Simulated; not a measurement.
Theory: DFT PBE, scalar-relativistic, plane waves, PAW, and for the lanthanide a 4f-in-core norm-conserving potential. Settings: cutoff 660 eV, Γ-centred meshes spaced at most about 0.3 Å⁻¹ (2π included), Gaussian smearing. No spin polarisation.

Temperature and zero-point effects are left out.

Two forms of NdAlO3 were relaxed alike.

A.

```
Nd Al O
1.0
     5.39603    0.00000    0.00000
    -2.69802    4.67310    0.00000
     0.00000    0.00000    4.83317
Nd Al O
2 2 6
Cartesian
  0.0000 3.1154 1.5514
  2.6980 1.5577 3.9680
  0.0000 0.0000 3.4760
  0.0000 0.0000 1.0594
  4.1223 0.7354 2.2815
  2.6980 3.2023 2.2815
  1.2737 0.7354 2.2815
  -1.4243 3.9377 4.6981
  0.0000 1.4708 4.6981
  1.4243 3.9377 4.6981
```

B.

```
Nd Al O
1.0
     2.69092    1.55361    4.33509
    -2.69092    1.55361    4.33509
     0.00000   -3.10721    4.33509
Nd Al O
2 2 6
Direct
  0.25000 0.25000 0.25000
  0.75000 0.75000 0.75000
  0.00000 0.00000 0.00000
  0.50000 0.50000 0.50000
  0.80500 0.25000 0.69500
  0.25000 0.69500 0.80500
  0.69500 0.80500 0.25000
  0.19500 0.75000 0.30500
  0.30500 0.19500 0.75000
  0.75000 0.30500 0.19500
```

**Question.** Which is lower in energy, and by how much?

**Answer.** B is lower, by 218 meV/atom. A has space group P6_3mc (No. 186), 12.2 Å³/atom and a gap of 4.22 eV on its mesh; B has space group R-3c (No. 167), 10.9 Å³/atom and a gap of 4.43 eV. Counting O atoms around Al and Nd (those within 1.25 times the shortest such distance or 1.15 times the sum of covalent radii, 1.27 where that leaves under three; a plus sign parts nearer from farther groups), A has Nd 3+6, Al 6 and B has Nd 3+6+3, Al 6. The denser one is the lower, and pressure would at first widen the difference. In A, Nd is surrounded by 3 O at 2.36 Å, 6 O at 2.80 Å and 3 Al at 3.15 Å; Al has 6 O at 1.89–1.91 Å, 2 Al at 2.42 Å and 3 Nd at 3.15 Å; around O lie 2 Al at 1.89–1.91 Å, 1 Nd at 2.36 Å, 2 O at 2.55 Å and 2 Nd at 2.80 Å. In B, around Nd lie 3 O at 2.39 Å, 6 O at 2.68 Å, 3 O at 2.99 Å and 8 Al at 3.25–3.29 Å; Al has 6 O at 1.92 Å and 8 Nd at 3.25–3.29 Å; O has 2 Al at 1.92 Å, 1 Nd at 2.39 Å, 2 Nd at 2.68 Å and 8 O at 2.68–2.74 Å. Origin: A, invented; B, reached from a cell as deposited in COD, among other starts.

Kohn–Sham gaps at this level usually fall short of measured ones. Cells relaxed within their symmetry can be saddle points.

The lanthanide is trivalent by construction, without f bands, f moments or other valences.
